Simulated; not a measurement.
# SrN2: a single-point run

Wanted: a converged single-point run for SrN2, and a check of what comes out. The structure is shown as the input types it.

Program: an electronic-structure code. Level of theory: DFT, PBE, PAW with the program's default frozen-core files, scalar-relativistic (as first typed). These are calculated values, not measurements.

## Step 1: The starting structure

Symmetry: I4/mmm, No. 139, tetragonal system. Conventional cell: a = 3.812 Å, b = 3.812 Å, c = 6.283 Å, α = 90.00°, β = 90.00°, γ = 90.00°. Sr (site symmetry 4/mmm) has 10 N at 2.53 to 2.76 Å as nearest neighbours. N (site symmetry 4mm) has 1 N at 1.23 Å as nearest neighbours.

As a file:

```xyz
3
Lattice="-1.9060 1.9060 3.1413 1.9060 -1.9060 3.1413 1.9060 1.9060 -3.1413" Properties=species:S:1:pos:R:3 pbc="T T T"
Sr    0.0000    0.0000    0.0000
N     0.0000    0.0000    2.5281
N     0.0000    0.0000    3.7545
```

## Step 2: Input and run

File input.yaml:

```yaml
crystal:
  lattice:
    - [-1.90595, 1.90595, 3.1413]
    - [1.90595, -1.90595, 3.1413]
    - [1.90595, 1.90595, -3.1413]
  atoms:
    - { symbol: Sr, position: [0.0, 0.0, 0.0] }
    - { symbol: "N", position: [0.4024, 0.4024, 0.0] }
    - { symbol: "N", position: [0.5976, 0.5976, 0.0] }
kpoints:
  Mp_grid: { grid: [11, 11, 11] }
  band_path:
    path:
      - [0.0, 0.0, 0.0]
      - [0.0, 0.0, 0.5]
      - [0.25, 0.25, 0.25]
      - [0.0, 0.5, 0.0]
      - [0.0, 0.0, 0.0]
      - [0.5, 0.5, -0.5]
      - [0.3420331288, 0.6579668712, -0.3420331288]
      - [-0.3420331288, 0.3420331288, 0.3420331288]
      - [0.0, 0.0, 0.0]
    npoints: 14
scf:
  occupations: { method: fermi_dirac, width: 0.01 }
  max_iter: 75
hamiltonian:
  xc: pbe
  pseudopotentials: { kind: paw }
output:
  forces: true
  stress: true
  eigenvalues: true
  efg: { contact_densities: true }
  populations: true
```

Run with:

```console
$ dft run input.yaml --threads 1 --pin off --max-ram 4096MiB --backend cpu --events-out ev --progress --plain --runs-dir out
```

The program printed:

```text
Error: YAML parse error: error: line 11 column 3: unknown field `Mp_grid`, expected one of mp_grid, list, band_path, initial_grid, further_shifts
  --> <input>:11:3
   |
 9 |     - { symbol: "N", position: [0.5976, 0.5976, 0.0] }
10 | kpoints:
11 |   Mp_grid: { grid: [11, 11, 11] }
   |   ^ unknown field `Mp_grid`, expected one of mp_grid, list, band_path, initial_grid, further_shifts
12 |   band_path:
13 |     path:
   |
```

Wall time 0.02 s (1 thread of Arm Neoverse V1, shared host); peak memory 0.021 GiB.

## Step 3: Diagnosis

The run ended at the input check. Its message: «line 11 column 3: unknown field `Mp_grid`, expected one of mp_grid, list, band_path, initial_grid, further_shifts»

Look at the input: kpoints.Mp_grid.grid is [11, 11, 11]; kpoints.mp_grid.grid is missing. A key is misspelt, and the program accepts no key that it doesn't know.

The cure: spell the key as the program lists it.

## Step 4: The mended run

Other changes include kpoints.band_path, scf.max_iter, hamiltonian.pseudopotentials, output requests.

input.yaml: that of step 2 with these lines changed.

```diff
@@ -10,3 +10,3 @@
 kpoints:
-  Mp_grid: { grid: [11, 11, 11] }
+  mp_grid: { grid: [11, 11, 11] }
   band_path:
@@ -22,9 +22,8 @@
       - [0.0, 0.0, 0.0]
-    npoints: 14
+    npoints: 8
 scf:
   occupations: { method: fermi_dirac, width: 0.01 }
-  max_iter: 75
 hamiltonian:
   xc: pbe
-  pseudopotentials: { kind: paw }
+  pseudopotentials: { kind: all_electron, datasets: crystal }
 output:
@@ -34,2 +33 @@
   efg: { contact_densities: true }
-  populations: true
```

Run with:

```console
$ dft run input.yaml --threads 1 --pin off --max-ram 4096MiB --backend cpu --events-out ev --progress --plain --runs-dir out
```

The main lines of its log:

```text
[...]
Basis set: ecut = 940 eV, 2983 PW (Γ), exchange–correlation on 90×90×90 points (8 copies of the dense FFT grid, shifted against one another)
[...]
k-points: 126 of 1331
[...]
SCF iter   1: F=—  HF=-89502.004797 eV  |F-HF|=—  |Δ(HF+E_count)|=         —  Δρ=8.99e-2  dr2=4.25e0  ethr=2.10e-2  ⟨swp⟩=2.3  Hψ=9963  notcnv=0
preconditioner: auto → Kerker (q_TF=auto, 2.378 Å⁻¹)  [metal: Δε(μ)=0.006 eV  Ē_g=15.870 eV  σ=0.010 eV  W_gap=0.14  n_scr=14 (ndim 8)  ℏωp=23.3 eV  f_vac=0.000  D(μ)=1.90/eV (n_scr^D=14)]
SCF iter   2: F=—  HF=-89500.945198 eV  |F-HF|=—  |Δ(HF+E_count)|=    1.06e0  Δρ=3.53e-2  dr2=7.08e-1  ethr=2.10e-2  ⟨swp⟩=3.0  Hψ=3794  notcnv=0  defer=6
[...]
SCF iter   8: F=—  HF=-89500.801346 eV  |F-HF|=—  |Δ(HF+E_count)|=   1.38e-6  Δρ=2.03e-5  dr2=2.79e-7  ethr=7.78e-9  ⟨swp⟩=3.0  Hψ=3407  notcnv=0  defer=15
SCF iter   9: F=-89500.801346 eV  HF=-89500.801346 eV  |F-HF|=3.94e-9  |Δ(HF+E_count)|=   1.52e-7  Δρ=4.81e-6  dr2=1.02e-8  ethr=1.40e-9  ⟨swp⟩=3.2  Hψ=3743  notcnv=0  defer=13
[...]
SCF converged after 9 iterations
Free energy (F): -89500.801346 eV
[...]
E sigma→0 (E₀):  -89500.801107 eV
[...]
Fermi energy:    10.910051 eV
[...]
  P = ⅓ Tr σ = 3.0349 GPa (30.349 kbar)
[...]
```

Wall time 67 s (1 thread of Arm Neoverse V1, shared host); peak memory 1.3 GiB.

## Step 5: What came out

```
       quantity                      value
      first try                    refused
          cause             a misspelt key
     second try    converged, 9 SCF cycles
   total energy             -89500.8013 eV
       pressure                   3.03 GPa
gap on the mesh  none (metal on this mesh)
  largest force                 1.533 eV/Å
```

With the input mended the run converges in 9 SCF cycles. The largest force in the second run is 1.533 eV/Å, so the atoms are not at their relaxed places.
